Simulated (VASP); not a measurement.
The system is PdPt.

```
CELL_PARAMETERS angstrom
1.38340 0.79871 4.56037
-1.38340 0.79871 4.56037
0.00000 -1.59741 4.56037
ATOMIC_POSITIONS crystal
Pt 0.50000 0.50000 0.50000
Pd 0.00000 0.00000 0.00000
```

The cell comes from a database or a generator and needn't be the stable form of this composition.

| Property | Result |
| --- | --- |
| Program | VASP 6.6.1 |
| Task | relaxation of cell and atoms |
| Functional | PBE |
| Potentials or basis | VASP PAW PBE potentials, release 64 (Pt, Pd) |
| Cutoff | 600 eV |
| k mesh | 11 × 11 × 11 |
| Occupations | fermi-dirac, width 0.05 eV |
| Spin | no spin polarisation |

At the start: pressure 3.9 GPa; volume 15.12 Å³/atom.

Where does the relaxation end?

Over 6 steps the energy falls by 3.6 meV/atom and the volume is 15.38 Å³/atom (+1.8 %); space group R-3m (No. 166, to 0.05 Å).

Step by step:
```tsv
step	energy change (eV)	largest force (eV/Å)	pressure (GPa)	volume (Å³)
1	0.0000	0.0000	3.93	30.23
2	0.0168	0.0000	-6.69	31.88
3	-0.0069	0.0000	-0.14	30.80
4	-0.0069	0.0000	-0.04	30.79
5	-0.0072	0.0000	0.02	30.77
6	-0.0073	0.0000	0.06	30.77
```

Final structure:
```yaml
crystal:
  lattice:
    - [1.39524, 0.80554, 4.56235]
    - [-1.39524, 0.80554, 4.56235]
    - [0.00000, -1.61109, 4.56235]
  atoms:
    - { symbol: Pt, position: [0.50000, 0.50000, 0.50000] }
    - { symbol: Pd, position: [0.00000, 0.00000, 0.00000] }
```

Time and hardware: the PBE cell relaxation behind this (2 atoms in its input) took 11 min on one MPI rank of AMD EPYC 7R43 (Zen 3). Launch command: `mpirun -np 1 vasp_std > vasp.out`. The host was shared with other jobs.
